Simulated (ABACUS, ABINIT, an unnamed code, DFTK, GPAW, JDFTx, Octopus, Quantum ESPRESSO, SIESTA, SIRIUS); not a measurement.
## SrC2: 10 runs at one level of theory

```xyz
3
Lattice="-2.0572 2.0572 3.3830 2.0572 -2.0572 3.3830 2.0572 2.0572 -3.3830" Properties=species:S:1:pos:R:3 pbc="T T T"
Sr    0.0000    0.0000    0.0000
C     0.0000    0.0000    3.9784
C     0.0000    0.0000    2.7876
```

Alike in all runs: task single point; functional PBEsol; k mesh 9 × 9 × 9; occupations fermi-dirac, width 0.05 eV; no spin polarisation; no spin-orbit coupling. Pressure is positive in compression and, in plane waves, holds the error of the finite cutoff.

```json
{"program and potentials": "Octopus, pseudodojo_pbesol (PseudoDojo 0.4, PBEsol)", "plane-wave cutoff (eV)": "-", "notes": "-", "pressure (GPa)": "-", "largest force (eV/Å)": "6.855"}
{"program and potentials": "ABINIT, PseudoDojo NC SR PBEsol v0.4.1 standard", "plane-wave cutoff (eV)": "1116", "notes": "-", "pressure (GPa)": "5.22", "largest force (eV/Å)": "6.851"}
{"program and potentials": "ABACUS, PseudoDojo NC SR 0.4.1 PBEsol standard, plane waves", "plane-wave cutoff (eV)": "1116", "notes": "-", "pressure (GPa)": "5.22", "largest force (eV/Å)": "6.851"}
{"program and potentials": "JDFTx, PseudoDojo-SR-PBEsol-0.4.1-standard with smoothed tails", "plane-wave cutoff (eV)": "1116", "notes": "-", "pressure (GPa)": "5.22", "largest force (eV/Å)": "6.852"}
{"program and potentials": "DFTK, PseudoDojo SR PBEsol 0.4.1 standard (PBEsol)", "plane-wave cutoff (eV)": "1116", "notes": "-", "pressure (GPa)": "5.22", "largest force (eV/Å)": "6.851"}
{"program and potentials": "SIRIUS, PseudoDojo 0.4.1 PBEsol standard (scalar relativistic)", "plane-wave cutoff (eV)": "1127", "notes": "-", "pressure (GPa)": "5.23", "largest force (eV/Å)": "6.851"}
{"program and potentials": "Quantum ESPRESSO, GBRV 1.5 PBEsol", "plane-wave cutoff (eV)": "612", "notes": "-", "pressure (GPa)": "5.53", "largest force (eV/Å)": "7.139"}
{"program and potentials": "GPAW, PAW data sets generated for this functional", "plane-wave cutoff (eV)": "800", "notes": "-", "pressure (GPa)": "5.18", "largest force (eV/Å)": "6.717"}
{"program and potentials": "unnamed code, all-electron LAPW, scalar-relativistic", "plane-wave cutoff (eV)": "-", "notes": "-", "pressure (GPa)": "4.99", "largest force (eV/Å)": "6.593"}
{"program and potentials": "SIESTA, files PseudoDojo sr-pbesol-0.4.1-standard, DZP (energy shift 0.003 Ry; two zetas on semicore shells; d shell added on Sr)", "plane-wave cutoff (eV)": "-", "notes": "atomic basis", "pressure (GPa)": "9.51", "largest force (eV/Å)": "10.784"}
```

Force on atom 2 (C), eV/Å:

```
                                                                                                           program and potentials      x      y       z
                                                                              Octopus, pseudodojo_pbesol (PseudoDojo 0.4, PBEsol)  0.000  0.000   6.855
                                                                                  ABINIT, PseudoDojo NC SR PBEsol v0.4.1 standard  0.000  0.000   6.851
                                                                      ABACUS, PseudoDojo NC SR 0.4.1 PBEsol standard, plane waves  0.000  0.000   6.851
                                                                   JDFTx, PseudoDojo-SR-PBEsol-0.4.1-standard with smoothed tails  0.000  0.000   6.852
                                                                               DFTK, PseudoDojo SR PBEsol 0.4.1 standard (PBEsol)  0.000  0.000   6.851
                                                                   SIRIUS, PseudoDojo 0.4.1 PBEsol standard (scalar relativistic)  0.000  0.000   6.851
                                                                                                Quantum ESPRESSO, GBRV 1.5 PBEsol  0.000  0.000   7.139
                                                                                GPAW, PAW data sets generated for this functional  0.000  0.000   6.717
                                                                                  unnamed, all-electron LAPW, scalar-relativistic  0.000  0.000   6.593
SIESTA, files PseudoDojo sr-pbesol-0.4.1-standard, DZP (energy shift 0.003 Ry; two zetas on semicore shells; d shell added on Sr)  0.000  0.000  10.784
```

The pressure spans 4.99 (unnamed code, all-electron LAPW, scalar-relativistic) to 9.51 GPa (SIESTA, files PseudoDojo sr-pbesol-0.4.1-standard, DZP (energy shift 0.003 Ry; two zetas on semicore shells; d shell added on Sr)), with all-electron results at 4.99. The pressure on the cell as given of SIESTA, files PseudoDojo sr-pbesol-0.4.1-standard, DZP (energy shift 0.003 Ry; two zetas on semicore shells; d shell added on Sr) lies far from the others; the cause wasn't traced. The atoms of the given cell lie far from their minimum at this level. Rows in atomic bases carry the error of their basis and grid, which can be large.

Differences between rows come from potentials, basis sets and numerical settings, since the functional is the same but for its coding. Runs on potential files found faulty are left out.

Run times (inputs of 3 atoms): PBEsol single point in the unnamed code, 58 s on 2 threads. The times give a sense of scale. The hosts were shared, and the unnamed code was a development build. Quantum ESPRESSO was version 7.5.
